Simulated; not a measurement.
# Polymorphs of Rh

All numbers below come from DFT PBEsol, scalar-relativistic, plane waves, PAW. Settings: cutoff 420 eV, Γ-centred meshes no coarser than 0.19 Å⁻¹ for metals and 0.3 Å⁻¹ for insulators (2π included), Gaussian smearing.

Temperature and zero-point effects are left out. The comparison covers the computed candidates alone. The k mesh leaves about 4 meV/atom of noise in metals. No run is spin-polarised.

```tsv
#	started from	space group	atoms	V (Å³/atom)	ΔE (meV/atom)	gap on mesh (eV)
1	database cell	Fm-3m (No. 225)	1	13.5	0	0.00
2	database cell	P6_3/mmc (No. 194)	4	13.5	21	0.00
3	samarium (9R) type	R-3m (No. 166)	3	13.5	30	0.00
4	database cell	P6_3/mmc (No. 194)	2	13.6	41	0.00
5	omega type	P6/mmm (No. 191)	3	13.9	250	0.00
6	beta-tungsten (A15) type	Pm-3n (No. 223)	8	14.0	333	0.00
7	black phosphorus type, changed	Fmmm (No. 69)	2	14.2	335	0.00
8	bcc type	Im-3m (No. 229)	1	13.9	391	0.00
9	alpha-gallium type, changed	I4/mmm (No. 139)	2	14.8	397	0.00
10	simple hexagonal type	P6/mmm (No. 191)	1	14.7	553	0.00
11	beta-tin type	I4_1/amd (No. 141)	2	15.0	619	0.00
12	simple cubic type	Pm-3m (No. 221)	1	15.6	892	0.00
13	alpha-boron type	R-3m (No. 166)	12	18.7	994	0.00
14	diamond type	Fd-3m (No. 227)	2	20.0	1292	0.00
```

The lowest structure: Space group Fm-3m (No. 225), cubic, a = 3.780 Å. Around Rh lie 12 Rh at 2.67 Å.

```xyz
1
Lattice="0.0000 1.8899 1.8899 1.8899 0.0000 1.8899 1.8899 1.8899 0.0000" Properties=species:S:1:pos:R:3 pbc="T T T"
Rh    0.0000    0.0000    0.0000
```

The second: Space group P6_3/mmc (No. 194), hexagonal, a = 2.676 Å, c = 8.726 Å. Around Rh on Wyckoff site a (2 atoms of the primitive cell) lie 12 Rh at 2.67–2.68 Å; around Rh on Wyckoff site c (2 atoms of the primitive cell) lie 12 Rh at 2.67–2.68 Å.

Cost: 26 of the runs behind this (PBEsol cell relaxation) took 3.5 s to 7.3 min of wall time each (median 41 s), on 1 to 4 threads of various AMD EPYC, Arm Neoverse and Intel Xeon processors (where recorded). Some hosts were shared, so the times are rough. The program was a development build.
